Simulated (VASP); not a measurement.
Crystal: CaMg.

```
Ca Mg
1.0
     0.00000   -3.98152    3.98152
    -3.98152    0.00000    3.98152
    -3.98152   -3.98152    0.00000
Ca Mg
2 2
Direct
  0.75000 0.75000 0.75000
  0.00000 0.00000 0.00000
  0.50000 0.50000 0.50000
  0.25000 0.25000 0.25000
```

The cell comes from a database or a generator and needn't be the stable form of this composition.

The cell isn't the ideal one: 2 of 4 Mg sites taken by Ca, cell and atoms relaxed.

| Property | Result |
| --- | --- |
| Program | VASP 6.6.1 |
| Task | relaxation of cell and atoms |
| Functional | PBE |
| Potentials or basis | VASP PAW PBE potentials, release 64 (Ca_sv, Mg) |
| Cutoff | 600 eV |
| k mesh | 10 × 10 × 10 |
| Occupations | gaussian, width 0.1 eV |
| Spin | no spin polarisation |

At the start: pressure -1.1 GPa; volume 31.56 Å³/atom.

Problem. How do energy, volume and symmetry change on relaxing?

Solution. Over 3 steps the energy falls by 5.8 meV/atom and the volume is 29.98 Å³/atom (-5.0 %); space group Fd-3m (No. 227, to 0.05 Å).

The path:
| step | energy change (eV) | largest force (eV/Å) | pressure (GPa) | volume (Å³) |
| --- | --- | --- | --- | --- |
| 1 | 0.0000 | 0.0000 | -1.14 | 126.23 |
| 2 | -0.0201 | 0.0000 | -0.43 | 122.16 |
| 3 | -0.0231 | 0.0000 | 0.02 | 119.93 |

Final structure:
```xyz
4
Lattice="0.0000 -3.9141 3.9141 -3.9141 0.0000 3.9141 -3.9141 -3.9141 0.0000" Properties=species:S:1:pos:R:3 pbc="T T T"
Ca   -5.8712   -5.8712    5.8712
Ca    0.0000    0.0000    0.0000
Mg   -3.9141   -3.9141    3.9141
Mg   -1.9571   -1.9571    1.9571
```

Run time: the PBE cell relaxation behind this (4 atoms in its input) needed 17 min of wall time on one MPI rank of AMD EPYC 7R43 (Zen 3). The command was `mpirun -np 1 vasp_std > vasp.out`. The host was shared with other jobs, which can slow a run.
